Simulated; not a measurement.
**TiCo (Pm-3m): a single-point run**

Aim: a sound single-point run of TiCo (Pm-3m). The structure is shown as the input types it.

Method: DFT PBE, spin-orbit coupling, plane waves, PAW.

1 further run of the same task is left out (set aside as unsound or not needed).

### Step 1. Starting point

It takes space group Pm-3m (No. 221, cubic). The conventional cell has a = 2.985 Å, b = 2.985 Å, c = 2.985 Å, α = 90.00°, β = 90.00°, γ = 90.00°. Around Ti (site symmetry m-3m) lie 8 Co at 2.59 Å. Co (site symmetry m-3m) has 8 Ti at 2.59 Å as nearest neighbours.

As a file:

```
CELL_PARAMETERS angstrom
2.98500 0.00000 0.00000
0.00000 2.98500 0.00000
0.00000 0.00000 2.98500
ATOMIC_POSITIONS crystal
Ti 0.00000 0.00000 0.00000
Co 0.50000 0.50000 0.50000
```

### Step 2. Running it

The input, input.yaml:

```yaml
crystal:
  lattice:
    - [2.9850037129, 0.0, 0.0]
    - [0.0, 2.9850037129, 0.0]
    - [0.0, 0.0, 2.9850037129]
  atoms:
    - { symbol: Ti, position: [0.0, 0.0, 0.0], spin: 0.32, spin_axis: [0.0, 0.0, 1.0] }
    - { symbol: Co, position: [0.5, 0.5, 0.5], spin: 1.35, spin_axis: [0.0, 0.0, 1.0] }
basis:
  ecutwfc: 420
  ecutrho_ratio: 4
kpoints:
  mp_grid: { grid: [12, 12, 12] }
hamiltonian:
  xc: pbe
scf:
  occupations: { method: methfessel_paxton, width: 5.0 }
  max_iter: 75
output:
  forces: true
  stress: true
magnetization:
  noncollinear: true
  spin_orbit: true
```

On the command line:

```sh
dft run input.yaml --threads 4 --pin off --max-ram 7168MiB --backend cpu --events-out ev --progress --plain --runs-dir out
```

What happens when this is run?

The program finished normally, with warnings (seeded moment not kept, stress scf threshold loose). It gives a pressure of 26 GPa, which is large; a structure far from rest gives such values too, whatever the setting.

Look at the input: scf.occupations.method is methfessel_paxton; scf.occupations.width is 5.0. Occupations are smeared over electronvolts, wider than many features of the bands.

To check: set scf.occupations.method to gaussian and scf.occupations.width to 0.05.

Cost: of two timed runs behind this (inputs of 2 atoms), the shorter took 30 s of wall time and the longer 42 s, on 4 threads of Arm Neoverse V2. For example: PBE single point with spin-orbit coupling, 30 s. The hosts were shared, and the program was a development build.
